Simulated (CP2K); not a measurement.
Crystal: MoW.

```xyz
2
Lattice="2.7361 0.0000 0.0000 -0.9130 2.5793 0.0000 0.0000 0.0000 4.4866" Properties=species:S:1:pos:R:3 pbc="T T T"
W     0.9116    1.2896    2.2433
Mo    0.0000    0.0000    0.0000
```

The cell comes from a database or a generator and needn't be the stable form of this composition.

* Program: CP2K 2026.2
* Task: single point
* Functional: PBE
* Potentials or basis: POTENTIAL_UZH W GTH-PBE-q14, Mo GTH-PBE-q14; TZVP-MOLOPT-PBE-GTH basis
* Density cutoff: 6123 eV
* k mesh: 10 × 10 × 6
* Occupations: fermi-dirac, width 0.05 eV
* Spin: no spin polarisation

On this cell: pressure 2.6 GPa; largest force under 0.003 eV/Å; band gap on the k mesh none (metal or under the smearing width).

The same run follows on a disturbed copy (atoms moved at random, drawn with an rms of 0.05 Å):

```
W Mo
1.0
     2.73610    0.00000    0.00000
    -0.91296    2.57929    0.00000
     0.00000    0.00000    4.48659
W Mo
1 1
Direct
  0.50761 0.51712 0.50637
  0.00711 0.00345 0.01141
```

Q: What does the disturbed cell give?

A: The energy (extrapolated to zero smearing) moves by +3.9 meV/atom; pressure 2.7 GPa; largest force 0.401 eV/Å; band gap on the k mesh none (metal or under the smearing width).

Forces in eV/Å, atoms in the order of the input:
```
W    0.102 -0.199  0.333
Mo  -0.102  0.199 -0.333
```

Stress tensor (GPa, compression positive):
```
 3.00  0.40  0.05
 0.40  3.27 -0.09
 0.05 -0.09  1.94
```

Caveats: the basis of atomic orbitals isn't converged, which shifts pressures, moduli and gaps.

Time and hardware: of two timed runs behind this (PBE single point; inputs of 2 atoms), the shorter needed 2.3 min of wall time and the longer 2.5 min, on one thread of Arm Neoverse V2. Launch command: `OMP_NUM_THREADS=1 cp2k.psmp -i mow_scf.inp -o mow_scf.out`. The hosts were shared with other jobs, which can slow a run.
